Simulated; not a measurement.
Space group Fm-3m (No. 225). a = 7.745 Å, b = 7.745 Å, c = 7.745 Å, α = 90.00°, β = 90.00°, γ = 90.00°
| atom | site | symmetry | x | y | z |
| --- | --- | --- | --- | --- | --- |
| K | 8c | -43m | 0.2500 | 0.7500 | 0.7500 |
| Se | 4a | m-3m | 0.0000 | 0.0000 | 0.0000 |

Equation of state of this K2Se structure (not necessarily the ground state), with shape and atoms relaxed at each volume where symmetry leaves them free. These are results of DFT PBE, scalar-relativistic, plane waves, PAW, not measurements.

Plane waves to 420 eV, a k mesh through Γ of 6×6×6 on the computed 3-atom cell and Gaussian smearing (0.02 eV); no spin polarisation.

```tsv
V (Å³/atom)	E − E(largest V) (meV/atom)	P (GPa)	gap on mesh (eV)
34.069	19.07	2.70	2.38
35.230	2.66	1.85	2.30
36.392	-8.10	1.14	2.23
37.553	-14.06	0.53	2.16
38.715	-15.96	0.01	2.09
39.876	-14.39	-0.43	2.03
41.038	-9.87	-0.81	1.97
42.586	0.00	-1.22	1.88
```

**Question.** Fit a third-order Birch–Murnaghan equation to E(V).

**Answer.** V0 = 38.74 Å³/atom, B0 = 16 GPa, B0' = 4.4.

Cost: 8 runs of about 0.34 core-minutes in all, on Arm Neoverse V2 (shared hosts).